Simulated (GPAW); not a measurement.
Runs of GPAW 26.7.0 on YN. Symmetry: Fm-3m, No. 225, cubic system. The conventional cell has a = 4.877 Å, b = 4.877 Å, c = 4.877 Å, α = 90.00°, β = 90.00°, γ = 90.00°. Y (site symmetry m-3m) is surrounded by 6 N at 2.44 Å. Around N (site symmetry m-3m) lie 6 Y at 2.44 Å. 

```csv
cell,target pressure,gap on the mesh (eV),pressure (GPa)
relaxed to 30 GPa,30 GPa,none,29.8
relaxed,-,(a),0.0
relaxed to 2 GPa,2 GPa,0.12,2.1
relaxed to 5 GPa,5 GPa,0.09,5.0
relaxed to 10 GPa,10 GPa,none,10.0
relaxed to 20 GPa,20 GPa,none,19.9
```

Alike in all rows: task relaxation of cell and atoms; level PBEsol; potentials or basis PAW data sets generated in the run's folder for this functional, pw; no spin polarisation; k mesh 9 × 9 × 9; cutoff (eV) 800; smearing fermi-dirac 0.05 eV.

Q: Estimate the missing entries.

A: (a) 0.14.

Caveats: the real-space grid changes only in steps as the cell moves; an odd mesh through Γ misses points on the zone boundary, where band edges often lie (some runs).

A k mesh can miss the band edges, and the runs leave out spin-orbit coupling on Y.

A gap of «none» marks a metal or a gap under the smearing width.

Timing: 6 timed runs behind this (PBEsol cell relaxation; inputs of 2 atoms) took 54 to 71 s of wall time each (median 70 s), on one thread of Arm Neoverse V2. The hosts were shared with other jobs, which can slow a run.
